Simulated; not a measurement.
# Ti3Pd5 (database structure): how the settings move a single-point run

Question: which choices in the input matter for Ti3Pd5 (database structure)?

The COD entry's cell or inner coordinates are ideal or old and differ from later refinements, so a difference from it is no clean test against experiment.

Computed with an electronic-structure code (reference: DFT r2SCAN, plane waves, PAW, scalar-relativistic, no spin polarisation, unless a step's input says otherwise).

## 1. Starting point

It takes space group P4/mmm (No. 123, tetragonal). Conventional cell: a = 3.294 Å, b = 3.294 Å, c = 11.545 Å, α = 90.00°, β = 90.00°, γ = 90.00°. Ti (site symmetry 4mm) has 9 Pd at 2.74 to 2.89 Å and 1 Ti at 2.89 Å as nearest neighbours. Around Pd (site symmetry 4mm) lie 5 Ti at 2.74 to 2.89 Å and 5 Pd at 2.74 to 2.89 Å. Around Pd (site symmetry 4/mmm) lie 8 Ti at 2.74 Å and 2 Pd at 2.89 Å. Ti (site symmetry 4/mmm) has 10 Pd at 2.74 to 2.89 Å as nearest neighbours.

As a file:

```
Ti Pd
1.0
     3.29399    0.00000    0.00000
     0.00000    3.29399    0.00000
     0.00000    0.00000   11.54462
Ti Pd
3 5
Direct
  0.50000 0.50000 0.12500
  0.50000 0.50000 0.87500
  0.00000 0.00000 0.50000
  0.00000 0.00000 0.25000
  0.00000 0.00000 0.75000
  0.00000 0.00000 0.00000
  0.50000 0.50000 0.37500
  0.50000 0.50000 0.62500
```

## 2. Reference

File input.yaml:

```yaml
crystal:
  lattice:
    - [3.293994, 0.0, 0.0]
    - [0.0, 3.293994, 0.0]
    - [0.0, 0.0, 11.544625]
  atoms:
    - { symbol: Ti, position: [0.5, 0.5, 0.125] }
    - { symbol: Ti, position: [0.5, 0.5, 0.875] }
    - { symbol: Pd, position: [0.0, 0.0, 0.25] }
    - { symbol: Pd, position: [0.0, 0.0, 0.75] }
    - { symbol: Pd, position: [0.0, 0.0, 0.0] }
    - { symbol: Pd, position: [0.5, 0.5, 0.375] }
    - { symbol: Pd, position: [0.5, 0.5, 0.625] }
    - { symbol: Ti, position: [0.0, 0.0, 0.5] }
  symmetry: { tolerance: 0.0003 }
kpoints:
  mp_grid: { grid: [6, 6, 2], shift: [0, 0, 0] }
magnetization:
  spin_polarized: false
scf:
  occupations: { method: fermi_dirac }
hamiltonian:
  pseudopotentials: { kind: paw }
  xc: r2scan
basis:
  ecutwfc: 500
output:
  forces: true
  stress: true
  eigenvalues: true
```

Started as:

```sh
$ dft run input.yaml --threads 1 --pin off --max-ram 2560MiB --backend cpu --events-out ev --progress --plain --runs-dir out
```

## 3. Changing settings: xc rpbe

Edit input.yaml of step 2 so:

```diff
@@ -23,3 +23,3 @@
   pseudopotentials: { kind: paw }
-  xc: r2scan
+  xc: rpbe
 basis:
@@ -30 +30,5 @@
   eigenvalues: true
+  write_density: true
+  write_potential: true
+  elf: true
+  volumetric_format: npy
```

## 4. Variant: mp_grid.grid [9, 9, 3], occupations.method tetrahedron_uncorrected, accuracy medium

Edit input.yaml of step 2 so:

```diff
@@ -16,3 +16,3 @@
 kpoints:
-  mp_grid: { grid: [6, 6, 2], shift: [0, 0, 0] }
+  mp_grid: { grid: [9, 9, 3], shift: [0, 0, 0] }
 magnetization:
@@ -20,3 +20,3 @@
 scf:
-  occupations: { method: fermi_dirac }
+  occupations: { method: tetrahedron_uncorrected }
 hamiltonian:
@@ -30 +30,2 @@
   eigenvalues: true
+accuracy: medium
```

## 5. Variant: ecutrho_ratio 6

Edit input.yaml of step 2 so:

```diff
@@ -26,2 +26,3 @@
   ecutwfc: 500
+  ecutrho_ratio: 6
 output:
```

## 6. Changed: mp_grid.shift [0.5, 0.5, 0.5]

Edit input.yaml of step 2 so:

```diff
@@ -16,3 +16,3 @@
 kpoints:
-  mp_grid: { grid: [6, 6, 2], shift: [0, 0, 0] }
+  mp_grid: { grid: [6, 6, 2], shift: [0.5, 0.5, 0.5] }
 magnetization:
```

What does the calculation give? Wanted: for each run, ending; energy change; pressure; gap; force.

The runs gave:

```tsv
run	ending	energy change	pressure (GPa)	gap (eV)	force (eV/Å)	cycles	time
reference	converged	0	-3.5	0.00	1.80	12	35 s
1: xc rpbe	converged	not comparable	4.2	0.00	1.64	7	18 s
2: mp_grid.grid [9, 9, 3], occupations.method tetrahedron_uncorrected, accuracy medium	converged	+3.1 meV/atom (σ→0)	-3.6	0.00	1.67	10	47 s
3: ecutrho_ratio 6	converged	0.0 meV/atom	-3.5	0.00	1.80	12	37 s
4: mp_grid.shift [0.5, 0.5, 0.5]	converged	-1.4 meV/atom	-3.6	0.00	1.58	11	12 s
```

Times don't compare one to one where runs were asked for different outputs or read a saved state (see the inputs); cycles may leave out searches for a lower state.

Residual by cycle in the longest SCF loop of each run; runs are numbered as in the table. The quantity is the density residual dr2, in eV.

```tsv
cycle	reference	run 1	run 2	run 3	run 4
1	2.39	0.163	2.21	2.39	2.09
2	0.367	0.0378	0.448	0.366	0.57
3	0.0472	0.00228	0.0386	0.0472	0.0369
4	0.0563	9.1e-5	0.0676	0.0562	0.0642
5	0.00425	5.7e-6	0.0052	0.00425	0.00691
6	5.5e-4	4.6e-7	6.0e-4	5.5e-4	1.0e-3
7	7.9e-5	3.4e-8	1.1e-4	7.9e-5	1.7e-4
8	1.6e-5	-	2.4e-5	1.6e-5	3.7e-5
9	1.7e-6	-	2.5e-6	1.6e-6	2.0e-6
10	4.8e-7	-	3.4e-8	4.7e-7	3.2e-7
11	1.1e-7	-	-	1.1e-7	3.4e-8
12	5.8e-9	-	-	5.8e-9	-
```

The pressure spans -3.6 to 4.2 GPa over the reference and the converged variants.

The reference has limits of its own: it is run without spin, though an odd electron count or open d shells could carry moments; its mesh is coarse for a cell with so small a gap or none; the cell is far from equilibrium (-4 GPa, forces up to 1.8 eV/Å), so its values aren't those of the relaxed material.

Cost: 5 timed runs behind this (inputs of 8 atoms) took 12 to 47 s of wall time each (median 35 s), on one thread of Arm Neoverse V1. The hosts were shared, so the times are rough. The program was a development build.
